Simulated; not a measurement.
Input of a run:

The input input.yaml:

```yaml
crystal:
  lattice:
    - [3.991809, -0.006577, 0.002013]
    - [-0.006577, 3.886765, 0.047751]
    - [0.002013, 0.047751, 3.930643]
  atoms:
    - { symbol: Rb, position: [0.0, 0.0, 0.0] }
    - { symbol: Cl, position: [0.5, 0.5, 0.5] }
hamiltonian:
  xc: rpbe
  pseudopotentials: { kind: nc, accuracy: stringent }
kpoints:
  mp_grid: { grid: [5, 5, 5] }
scf:
  occupations: { method: cold, width: 0.05 }
output:
  forces: true
  stress: true
relax:
  f_tol: 0.01
  max_steps: 40
  cell: { stress_tol: 0.05 }
```

Potentials or basis: PseudoDojo stringent (PBE files).

Command:

```bash
$ dft run input.yaml --threads 1 --pin off --max-ram 2560MiB --backend cpu --events-out ev --progress --plain --runs-dir out
```

Task: Estimate the relaxed volume.

Result: 35.69 Å³/atom.

Task: Predict the band gap on the k mesh.

Result: 4.69 eV.

Final structure:
```
Rb Cl
1.0
     4.14947   -0.00238    0.00025
    -0.00233    4.14727    0.01815
     0.00025    0.01834    4.14826
Rb Cl
1 1
Cartesian
  0.0000 0.0000 0.0000
  2.0737 2.0816 2.0833
```

Caveat: the potentials were made for another functional, which shifts forces and pressure; odd divisions of the mesh miss points on the zone boundary, where band edges often lie, so the gap on the mesh can be too wide; the plane-wave basis is chosen anew once the cell has moved, so the energies of steps on either side of that aren't comparable. A k mesh can miss the band edges.

Time and hardware: the RPBE cell relaxation behind this (2 atoms in its input) took 30 s of wall time on one thread of Arm Neoverse V1, with a peak memory of 0.39 GiB. The host was shared, so the time is rough. The program was a development build.
